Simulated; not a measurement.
## GeSe2 (I-42d), generalised stacking fault

The calculation used DFT PBEsol, scalar-relativistic, plane waves, PAW. The runs took a 420 eV cutoff, a Γ-centred 5×6×3 mesh and Gaussian smearing (0.05 eV). No spin polarisation. Energies are free energies at this smearing, counted from the undisturbed cell; pressure is positive in compression.

Zero of the scan (relaxed at this level; this form isn't the usual structure):

```
Ge Se
1.0
    -2.89070    2.89070   -4.80980
    -5.78140    0.00000    0.00000
    -2.89070    8.67210    4.80980
Ge Se
4 8
Cartesian
  -4.3368 7.2289 2.4061
  -7.2275 4.3382 -2.4037
  -7.2275 7.2289 0.0012
  -1.4461 1.4475 0.0012
  -5.7760 8.6741 -1.2011
  -5.7760 2.8927 -1.2011
  -5.7823 5.7774 1.2036
  -2.8916 2.8867 -3.6062
  -5.7883 8.6744 3.6087
  -8.6790 5.7837 -1.2011
  -8.6727 8.6804 1.2036
  -2.8913 2.8990 1.2036
```

The cut lies on the cell's a–b face, a (0 1 1) plane (indices in the standard cell, whose axes needn't be the Cartesian ones shown) of area 32.44 Å², between layers 1.23 Å apart. Vector c is tilted by f times 1·a + 1·b (length 10.329 Å) with the atoms' Cartesian places fixed: one unrelaxed fault a cell.

```csv
f,γ (mJ/m²)
0.0000,0
0.0833,811
0.1667,2365
0.5000,2015
0.6667,1354
0.8333,976
```

(1) Predict the gap on the mesh (eV) at each point.

Answers

(1)
```tsv
f	gap on the mesh (eV)
0.0000	1.43
0.0833	1.16
0.1667	0.00
0.5000	0.11
0.6667	0.02
0.8333	0.00
```
Where the gap reads zero the k-mesh, chosen for the insulator, is on the coarse side.

Cost: 6 runs of about 16 core-minutes in all, on Arm Neoverse V2 (shared hosts).